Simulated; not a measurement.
# Zn2SeS (R3m) in the unnamed code: notebook

The runs below take Zn2SeS through band structure, with HSE06, PBE0.

All numbers are computed with the unnamed code; they aren't measurements. Logs are shortened: lines on timing, memory, paths and dates and some standing lists are left out, and cuts for length are marked.

**1. The crystal as given**

Symmetry: R3m, No. 160, trigonal system. The conventional cell has a = 3.907 Å, b = 3.907 Å, c = 19.151 Å, α = 90.00°, β = 90.00°, γ = 120.00°. Around Se (site symmetry 3m) lie 4 Zn at 2.42 to 2.45 Å. Zn (site symmetry 3m) is surrounded by 3 S at 2.37 Å and 1 Se at 2.45 Å. Around Zn (site symmetry 3m) lie 1 S at 2.33 Å and 3 Se at 2.42 Å. S (site symmetry 3m) has 4 Zn at 2.33 to 2.37 Å as nearest neighbours.

The cell comes from a database or a generator and needn't be the stable form of this composition.

**2. Band structure, HSE06**

input reads:

```
crystal:
  lattice:
    - [1.9537496344, 1.1279978773, 6.383653157]
    - [-1.9537496344, 1.1279978773, 6.383653157]
    - [0.0, -2.2559957547, 6.383653157]
  atoms:
    - { symbol: Se, position: [0.62452694, 0.62452694, 0.62452694] }
    - { symbol: Zn, position: [0.49637739, 0.49637739, 0.49637739] }
    - { symbol: Zn, position: [0.00374386, 0.00374386, 0.00374386] }
    - { symbol: S, position: [0.12535081, 0.12535081, 0.12535081] }
hamiltonian:
  xc: hse06
  pseudopotentials: { kind: paw }
kpoints:
  mp_grid: { grid: [6, 6, 6] }
  band_path:
    path:
      - [[0.0, 0.0, 0.0], [0.5, 0.0, 0.0], [0.5, 0.1874821616, -0.1874821616]]
      - [[0.8125178384, 0.5, 0.1874821616], [0.5, 0.5, 0.5], [0.0, 0.0, 0.0], [0.3437410808, 0.0, -0.3437410808]]
      - [[0.6562589192, 0.3437410808, 0.0], [0.5, 0.5, 0.0], [0.6562589192, 0.6562589192, 0.1874821616], [0.5, 0.5, 0.5]]
      - [[0.5, 0.0, 0.0], [0.8125178384, 0.3437410808, 0.3437410808]]
    npoints: 4
scf:
  occupations: { method: fermi_dirac, width: 0.05 }
  n_extra_bands: 10
output:
  forces: true
  stress: true
  eigenvalues: true
  fatbands: false
  write_density: true
  write_potential: true
  elf: true
  volumetric_format: npy
```

Potentials or basis: unnamed-code PAW.

What it wrote:

```text
Warning: output.stress: scf.convergence.dr2_threshold = 1e-7 eV (the SCF's general default) is looser than the 4e-10 eV advised for a printed stress (1e-10 eV for each atom of the cell: 4). What an SCF threshold leaves in a stress goes as its square root, and in the free energy as the threshold itself, and one threshold admits the most on a small cell: of the crystals measured, under no hybrid functional and no lock of the moments, on runs that ended without the residual-converged pass, on stresses that held no estimate of that error, the worst erred by over 100 MPa in a component at 1e-7 eV an atom and by under 5 at 1e-10. Set scf.convergence.dr2_threshold to 4e-10 eV or tighter. The threshold is an SCF's pass mark: one that does not reach it within its budget of iterations ends unconverged, or closes short of it on a stop that the run arms, and scf.convergence.dr2_threshold's page says what that costs each kind of run
Warning: output.stress: scf.exx.energy_threshold = 1e-6 eV is looser than the 4e-8 eV advised for a stress under a hybrid functional (1e-8 eV for each atom of the cell: 4). Every SCF of the exchange loop can meet its threshold on dr2 while the loop round them stops early: no threshold on dr2 bounds what that leaves in the stress. Set scf.exx.energy_threshold to 4e-8 eV or tighter. The threshold is the loop's pass mark: a loop that does not reach it within its budget of cycles ends unconverged, and scf.exx.energy_threshold's page has the law
basis.fft_grid_basis auto: the FFT boxes are laid along the combinations [[1, -1, 0], [0, 1, 0], [0, -1, 1]] of the cell's own vectors, 3.907, 6.771 and 3.907 Å long. The dense box has 27×48×27 points. Along the cell's own vectors, as sized, it would have 48×48×48, 3.16 times as many. Of the 6 symmetry operations that the crystal satisfies within crystal.symmetry.tolerance (time reversal apart; of a slab, those that keep its plane) the dense box along the cell's own vectors carries 6, and the one as laid loses 4 of those. basis.fft_grid_basis: typed keeps the cell's own vectors: state it where this run's energies or levels are differenced outside the engine with another run's, or held beside a run that keeps those vectors. Those combinations have planes normal to reciprocal vector 3, as the cell's own vectors have. Each planar average written beside output.write_density, output.write_potential has a row for each plane of the box: 27. The volumetric files lie along those combinations, not along the cell's own vectors: a cube or XSF file states them, and fields.json those of NumPy files.
scf.n_extra_bands = 10 over 23 filled bands (N_el = 46.0): the run solves 33 bands
GPUs: using 1 of 1 available (devices: 1).
Engine: dft, x86_64-unknown-linux-gnu
Pseudopotentials: kind: paw
Pseudopotential: Se, paw, valence charge 16, recommended cutoff 420 eV (normal), Se.paw
Pseudopotential: Zn, paw, valence charge 12, recommended cutoff 420 eV (normal), Zn.paw
Pseudopotential: S, paw, valence charge 6, recommended cutoff 420 eV (normal), S.paw
Functional definition: HSE06
  parameter a = 0.25
  parameter omega = 0.11/bohr
  exchange = pbe_x - a*pbe_x_sr(omega) + a*exact_x_sr(omega)
  correlation = pbe_c
device memory: the entry about to start is reckoned to put 1.2 GiB on a device that reports 60.8 GiB free (of which the cap on the GPU budget leaves the run 18.0 GiB)
GPU FFT provider: cuFFT
GPU libraries: cuBLAS 13.8.2, cuFFT 12.4.0, cuSOLVER 12.3.4
Crystal: 4 atoms, lattice volume = 84.411 Å³
Basis set: ecut = 420 eV, 1701 PW (Γ), FFT grids on a1−a2, a2, −a2+a3, exchange–correlation on 54×96×54 points (8 copies of the dense FFT grid, shifted against one another)
Bands: 33, of which v1, the nominal top of the filled ones, is band 23 counted from 1 (22 counted from 0)
Symmetry: 6 space group operations
Space group: R3m (ITA 160), of the structure as read, at distance tolerance 4.4e-5 Å
k-points: 32 of 216 (time reversal used)
Non-local potential: Se, projectors of the file, l = 0: 2, l = 1: 2, l = 2: 3, l = 3: 1
Non-local potential: Zn, projectors of the file, l = 0: 2, l = 1: 2, l = 2: 3, l = 3: 1
Non-local potential: S, projectors of the file, l = 0: 2, l = 1: 2, l = 2: 2
PAW form: soft (Blöchl's): semilocal exchange-correlation on the pseudo side does not see the compensation charge
PAW frozen core: Se, regenerated for the run's functional, and the local potential with it (the file was generated under x = pbe(κ = 0.804, μ = 0.2195149727645171), c = pbe(β = 0.06672455060314922))
PAW frozen core: Zn, regenerated for the run's functional, and the local potential with it (the file was generated under x = pbe(κ = 0.804, μ = 0.2195149727645171), c = pbe(β = 0.06672455060314922))
PAW frozen core: S, regenerated for the run's functional, and the local potential with it (the file was generated under x = pbe(κ = 0.804, μ = 0.2195149727645171), c = pbe(β = 0.06672455060314922))
PAW one-centre angular grid: Se, 590 points (default); XC on 64 Gauss nodes
PAW one-centre angular grid: Zn, 590 points (default); XC on 64 Gauss nodes
PAW one-centre angular grid: S, 110 points (default); XC on 64 Gauss nodes
Initial density: superposition of atomic densities (neutral atoms: chi_scale 0, normalization atom), corrected by the library's trained network
Initial wavefunctions: pseudopotential atomic-orbital guess
GPU buffer pool allocated for 34992 grid points (all kernels)
GPU transforms: local potential and band sums: pruned to the plane-wave sphere, on 27×45×27
Functional: x = pbe(κ = 0.804, μ = 0.2195149727645171), c = pbe(β = 0.06672455060314922), warm-up for x = pbe(κ = 0.804, μ = 0.2195149727645171) + 0.25 (exact − pbe) at short range (hse, ω = 0.20786987370883472 Å⁻¹), c = pbe(β = 0.06672455060314922); HSE06 as pw.x's `hse` composes it (authors' and Libxc's form: `xc: wpbeh`)
SCF iter   1: F=—  HF=-13012.199451 eV  |F-HF|=—  |Δ(HF+E_count)|=         —  Δρ=1.74e-3  dr2=2.86e-3  ethr=1.77e-3  ⟨swp⟩=12.2  Hψ=5451  notcnv=0
preconditioner: auto → none  [insulator: Δε(μ)=1.494 eV  Ē_g=12.946 eV  σ=0.050 eV  W_gap=1.00  n_scr=22 (ndim 8)  ℏωp=24.2 eV  f_vac=0.070  D(μ)=0.00/eV (n_scr^D=0)]
SCF iter   2: F=—  HF=-13012.198711 eV  |F-HF|=—  |Δ(HF+E_count)|=   7.40e-4  Δρ=1.43e-3  dr2=1.21e-3  ethr=6.22e-6  ⟨swp⟩=4.9  Hψ=3677  notcnv=0  defer=1
iter 3 solved again at ethr=2.40e-8 eV; its pass at ethr=2.64e-6 eV (dr2=1.10e-5 eV) is discarded
SCF iter   3: F=-13012.198261 eV  HF=-13012.198217 eV  |F-HF|=4.48e-5  |Δ(HF+E_count)|=   4.94e-4  Δρ=1.69e-4  dr2=1.13e-5  ethr=2.40e-8  ⟨swp⟩=3.6  Hψ=4588  notcnv=0  defer=1
SCF 1 stopped early in 3 iterations: F = -13012.198261 eV  dr2 = 1.13e-5
[... 14 lines left out ...]
SCF iter   4: F=—  HF=-13014.526016 eV  |F-HF|=—  |Δ(HF+E_count)|=   7.44e-4  Δρ=1.89e-3  dr2=1.38e-3  ethr=2.45e-7  ⟨swp⟩=4.0  Hψ=2849  notcnv=0
SCF iter   5: F=—  HF=-13014.528072 eV  |F-HF|=—  |Δ(HF+E_count)|=   2.06e-3  Δρ=9.52e-4  dr2=3.85e-4  ethr=2.45e-7  ⟨swp⟩=4.1  Hψ=2717  notcnv=0
SCF iter   6: F=—  HF=-13014.527878 eV  |F-HF|=—  |Δ(HF+E_count)|=   1.94e-4  Δρ=8.21e-5  dr2=1.03e-5  ethr=2.45e-7  ⟨swp⟩=4.0  Hψ=2677  notcnv=0
SCF iter   7: F=-13014.527874 eV  HF=-13014.527875 eV  |F-HF|=5.66e-7  |Δ(HF+E_count)|=   3.11e-6  Δρ=1.97e-5  dr2=1.61e-6  ethr=2.02e-8  ⟨swp⟩=3.4  Hψ=2691  notcnv=0
SCF 2 stopped early in 7 iterations: F = -13014.527874 eV  dr2 = 1.61e-6
  Residual-converged pass: ⟨swp⟩=4.2  Hψ=2839  notcnv=0  max |occ|·‖R‖ = 6.5e-6 eV (tolerance 6.7e-6 eV)  dr2=1.65e-6  dr2_onsite=1.30e-7  max |Δocc| = 3.3e-19
hybrid outer 1: dexx = +2.180e-2 eV, tail = 1.12e-4 eV
GPU FFT provider: cuFFT
GPU libraries: cuBLAS 13.8.2, cuFFT 12.4.0, cuSOLVER 12.3.4
GPU buffer pool allocated for 34992 grid points (all kernels)
GPU transforms: local potential and band sums: pruned to the plane-wave sphere, on 27×45×27
Exchange kernel: α = 0.2500, screened, ω = 0.2079 Å⁻¹, Wigner–Seitz truncation, v(0) = 1046.7183 eV·Å³, q-mesh 6×6×6, nearest image of the exchange supercell L = 23.44 Å, pair-density grid 24×45×24, without the augmentation charges, whose exchange is taken in its separable form by FFT convolution over the k-point mesh (the finest that the files' search goes to), smooth part of the exact exchange by density-matrix convolution in up to 7.82 GiB of GPU memory as planned if the GPU has room (build and FFT work areas not counted)
Frozen-core exchange: fock
SCF iter   1: F=—  HF=-13014.526943 eV  |F-HF|=—  |Δ(HF+E_count)|=         —  Δρ=1.02e-4  dr2=6.98e-6  ethr=1.22e-6  ⟨swp⟩=4.6  Hψ=2321  notcnv=0
preconditioner: auto → none  [insulator: Δε(μ)=2.623 eV  Ē_g=15.262 eV  σ=0.050 eV  W_gap=1.00  n_scr=22 (ndim 8)  ℏωp=24.2 eV  f_vac=0.072  D(μ)=0.00/eV (n_scr^D=0)]
SCF iter   2: F=—  HF=-13014.526942 eV  |F-HF|=—  |Δ(HF+E_count)|=   2.80e-7  Δρ=2.61e-5  dr2=5.14e-7  ethr=1.07e-8  ⟨swp⟩=4.0  Hψ=2794  notcnv=0
SCF iter   3: F=—  HF=-13014.526944 eV  |F-HF|=—  |Δ(HF+E_count)|=   1.70e-6  Δρ=1.92e-5  dr2=1.98e-7  ethr=4.85e-10  ⟨swp⟩=4.7  Hψ=3007  notcnv=0  defer=4
SCF iter   4: F=—  HF=-13014.526944 eV  |F-HF|=—  |Δ(HF+E_count)|=   5.50e-8  Δρ=3.47e-6  dr2=1.12e-8  ethr=3.84e-10  ⟨swp⟩=3.0  Hψ=2123  notcnv=0
SCF iter   5: F=—  HF=-13014.526944 eV  |F-HF|=—  |Δ(HF+E_count)|=   2.72e-8  Δρ=2.62e-6  dr2=4.70e-9  ethr=1.53e-11  ⟨swp⟩=5.0  Hψ=3294  notcnv=0  defer=6
SCF iter   6: F=-13014.526944 eV  HF=-13014.526944 eV  |F-HF|=1.02e-10  |Δ(HF+E_count)|=   1.63e-9  Δρ=3.94e-7  dr2=2.51e-10  ethr=9.36e-12  ⟨swp⟩=4.0  Hψ=2175  notcnv=0
SCF 3 converged in 6 iterations: F = -13014.526944 eV  dr2 = 2.51e-10
  Residual-converged pass: ⟨swp⟩=4.0  Hψ=2513  notcnv=0  max |occ|·‖R‖ = 5.9e-7 eV (tolerance 6.3e-7 eV)  dr2=2.55e-10  dr2_onsite=2.80e-11  max |Δocc| = 2.1e-21
hybrid outer 2: dexx = +1.808e-6 eV, tail = 4.29e-8 eV, Δε = 4.03e-3 eV (about 1.14e-4 eV left of the loop's levels), ΔF = 2.01e-3 eV/Å (tail 7.93e-4)
device memory: the entry about to start is reckoned to put 0.7 GiB on a device that reports 64.7 GiB free (of which the cap on the GPU budget leaves the run 18.0 GiB)
NSCF: frozen V_eff on 40 k-points, pencils in batches of 32, up to order 148
hybrid SCF converged: 2 outer / 13 inner (+3 warm-up), last move |dexx| = 1.81e-6 eV, tail = 4.29e-8 eV
Stability not checked: this state was not tested for a lower state beside it, because the functional holds exact exchange (a hybrid, or Hartree-Fock), whose exchange loop this test does not read (fock_operator; see scf.lower_state_search)
Free energy (F): -13014.526944 eV
Frozen-core exchange: fock
Harris-Foulkes:  -13014.526944 eV  (|F-HF|=1.02e-10)
Internal energy: -13014.526944 eV  (E = F + TS)
E sigma→0 (E₀):  -13014.526944 eV
Fermi energy:    7.248229 eV
--- Per-component energies (eV) ---
  E_band       = -480.063255
  E_kinetic    = 487.032070
  E_local      = -6671.698445  (includes V_loc(G=0)·N_el)
  E_nonlocal   = 669.462705
  E_hartree    = 3017.499118
  E_xc         = -379.124403
  E_vxc        = -232.000195  (∫ρ·V_xc dr)
  E_exx        = -163.403262  (= α·E_x^exact, valence–valence)
  E_paw        = -6108.775896  (= ΣΔE_a)
  E_vpaw       = -441.049694  (= ΣTr[D̂ρ^β])
  E_aug_tail   = -0.001285  (compensation charges beyond the density's cutoff)
  E_ewald      = -3865.634553
  E_core_change = 0.117005  (= ΣΔE_core)
  E_smearing   = -0.000000  (= −TS)
  E_closure    = 0.000002  (closes the sum)
  Σ components = -13014.526944   (vs F -13014.526944, Δ=-1.82e-12)
--- Forces (eV/Å), atoms counted from 1 ---
  atom   1  Se     0.00000000     0.00000000    -0.03275397
  atom   2  Zn     0.00000000    -0.00000000     0.00858046
  atom   3  Zn     0.00000000     0.00000000    -0.00543570
  atom   4  S      0.00000000    -0.00000000     0.02960715
  max |Σ_I F_I| component: 2.06e-6 eV/Å
--- Stress (GPa, compression-positive) ---
        1.417998       0.000000       0.000000
        0.000000       1.417998      -0.000000
        0.000000      -0.000000       1.440619
  P = ⅓ Tr σ = 1.4255 GPa (14.255 kbar)
--- Band table (eV; the first three rows and the last of 32) ---
  k-point 0: bands = ["-44.3838", "-44.3794", "-44.3794", "-44.3712", "-44.3712", "-8.6700", "-7.7207", "-2.4398", "-2.4398", "-2.3968", "-2.2487", "-2.2487", "-2.0586", "-2.0586", "-1.9330", "-1.9330", "-1.7929", "0.1007", "4.6062", "4.6062", "5.6759", "5.9048", "5.9048", "8.5286", "9.8888", "12.9933", "12.9933", "13.0469", "13.5705", "13.5705", "15.6990", "17.9687", "18.6137"]
  k-point 1: bands = ["-44.3837", "-44.3795", "-44.3794", "-44.3712", "-44.3711", "-8.4811", "-7.6285", "-2.4156", "-2.4022", "-2.3686", "-2.2384", "-2.2147", "-2.0735", "-2.0589", "-1.9602", "-1.9338", "-1.7566", "0.3914", "3.4214", "4.2949", "4.3291", "5.3393", "5.4649", "9.8244", "11.0347", "12.4063", "12.8885", "13.6780", "13.7287", "14.3898", "15.6815", "16.7837", "18.4957"]
  k-point 2: bands = ["-44.3837", "-44.3795", "-44.3794", "-44.3711", "-44.3709", "-8.0312", "-7.4682", "-2.3533", "-2.3256", "-2.2815", "-2.1953", "-2.1545", "-2.0797", "-2.0558", "-1.9708", "-1.9238", "-1.6761", "0.7947", "1.9977", "2.3873", "3.8503", "4.3934", "4.7224", "10.7354", "11.1454", "12.1824", "13.4266", "14.1449", "14.8390", "15.4980", "15.8326", "17.0023", "17.2904"]
  k-point 31: bands = ["-44.3838", "-44.3794", "-44.3794", "-44.3712", "-44.3712", "-8.3211", "-8.1448", "-2.4238", "-2.4238", "-2.3320", "-2.2445", "-2.2445", "-2.2174", "-2.0761", "-2.0761", "-1.9393", "-1.9393", "2.3794", "2.6865", "4.7616", "4.7616", "5.6678", "5.6678", "9.7765", "10.2883", "13.3539", "13.5169", "13.5169", "13.8460", "13.8460", "14.0711", "17.4311", "17.4311"]
```

Wall time 3.3 min (1 × NVIDIA H100 80GB HBM3 with 2 threads of AMD EPYC 7R13 (Zen 3), shared host); peak memory 4.9 GiB.

Results:

```yaml
Free_energy: -13014.5269 eV
Pressure: 1.4 GPa
Largest_force: 0.033 eV/Å
Band_gap_on_the_k_mesh: 2.62 eV, direct
Band_gap_along_the_path: 2.62 eV, direct
```

Forces on the atoms (eV/Å):
```
Se   0.000  0.000 -0.033
Zn   0.000  0.000  0.009
Zn   0.000  0.000 -0.005
S    0.000  0.000  0.030
```

Levels at the corners of the path, in eV from the valence-band top:
```
point  band 21  band 22  band 23  band 24  band 25  band 26
    Γ    -0.23     0.00     0.00     2.62     3.98     7.09
    L    -2.63    -2.26    -1.51     4.75     5.11     6.68
   B1    -3.13    -2.13    -1.78     5.15     5.21     6.87
    B    -3.13    -2.13    -1.78     5.15     5.21     6.87
    Z    -1.14    -0.24    -0.24     3.87     4.38     7.45
    Γ    -0.23     0.00     0.00     2.62     3.98     7.09
    X    -3.06    -2.18    -1.79     4.93     5.99     6.50
    Q    -3.06    -2.18    -1.79     4.93     5.99     6.50
    F    -2.57    -1.10    -1.02     3.83     3.94     4.68
   P1    -2.55    -1.55    -1.12     4.06     4.40     4.88
    Z    -1.14    -0.24    -0.24     3.87     4.38     7.45
    L    -2.63    -2.26    -1.51     4.75     5.11     6.68
    P    -2.55    -1.55    -1.12     4.06     4.40     4.88
```

Caveat: the PAW data sets come from PBE, with cores solved anew for the run's functional, which leaves a small shift of forces and pressure; the thresholds are loose for stress.

**3. Band structure, PBE0**

Edit input of step 2 so:

```diff
@@ -11,3 +11,3 @@
 hamiltonian:
-  xc: hse06
+  xc: pbe0
   pseudopotentials: { kind: paw }
```

Potentials or basis: unnamed-code PAW.

Wall time 3.1 min (1 × NVIDIA H100 80GB HBM3 with 2 threads of AMD EPYC 7R13 (Zen 3), shared host); peak memory 5 GiB.

The run converged. Its results:

- Free energy: -13014.7987 eV
- Pressure: 1.2 GPa
- Largest force: 0.031 eV/Å
- Band gap on the k mesh: 3.26 eV, direct
- Band gap along the path: 3.26 eV, direct

Forces on the atoms (eV/Å):
```
Se   0.000  0.000 -0.031
Zn   0.000  0.000  0.008
Zn   0.000  0.000 -0.005
S    0.000  0.000  0.028
```

Levels at the corners of the path, in eV from the valence-band top:
| point | band 19 | band 20 | band 21 | band 22 | band 23 | band 24 | band 25 | band 26 | band 27 | band 28 |
| --- | --- | --- | --- | --- | --- | --- | --- | --- | --- | --- |
| Γ | -1.32 | -1.32 | -0.23 | 0.00 | 0.00 | 3.26 | 4.66 | 7.80 | 7.80 | 7.85 |
| L | -5.05 | -3.02 | -2.67 | -2.30 | -1.54 | 5.44 | 5.80 | 7.39 | 7.68 | 9.48 |
| B1 | -5.19 | -3.62 | -3.19 | -2.16 | -1.80 | 5.84 | 5.91 | 7.59 | 8.35 | 9.54 |
| B | -5.19 | -3.62 | -3.19 | -2.16 | -1.80 | 5.84 | 5.91 | 7.59 | 8.35 | 9.54 |
| Z | -3.28 | -1.16 | -1.16 | -0.24 | -0.24 | 4.55 | 5.06 | 8.16 | 8.33 | 8.33 |
| Γ | -1.32 | -1.32 | -0.23 | 0.00 | 0.00 | 3.26 | 4.66 | 7.80 | 7.80 | 7.85 |
| X | -5.14 | -3.77 | -3.12 | -2.22 | -1.82 | 5.62 | 6.70 | 7.21 | 8.18 | 9.35 |
| Q | -5.14 | -3.77 | -3.12 | -2.22 | -1.82 | 5.62 | 6.70 | 7.21 | 8.18 | 9.35 |
| F | -5.35 | -2.67 | -2.61 | -1.11 | -1.03 | 4.51 | 4.62 | 5.37 | 8.35 | 8.36 |
| P1 | -5.16 | -2.65 | -2.59 | -1.58 | -1.14 | 4.74 | 5.08 | 5.58 | 7.96 | 8.64 |
| Z | -3.28 | -1.16 | -1.16 | -0.24 | -0.24 | 4.55 | 5.06 | 8.16 | 8.33 | 8.33 |
| L | -5.05 | -3.02 | -2.67 | -2.30 | -1.54 | 5.44 | 5.80 | 7.39 | 7.68 | 9.48 |
| P | -5.16 | -2.65 | -2.59 | -1.58 | -1.14 | 4.74 | 5.08 | 5.58 | 7.96 | 8.64 |

Caveat: the PAW data sets come from PBE, with cores solved anew for the run's functional, which leaves a small shift of forces and pressure; the thresholds are loose for stress.
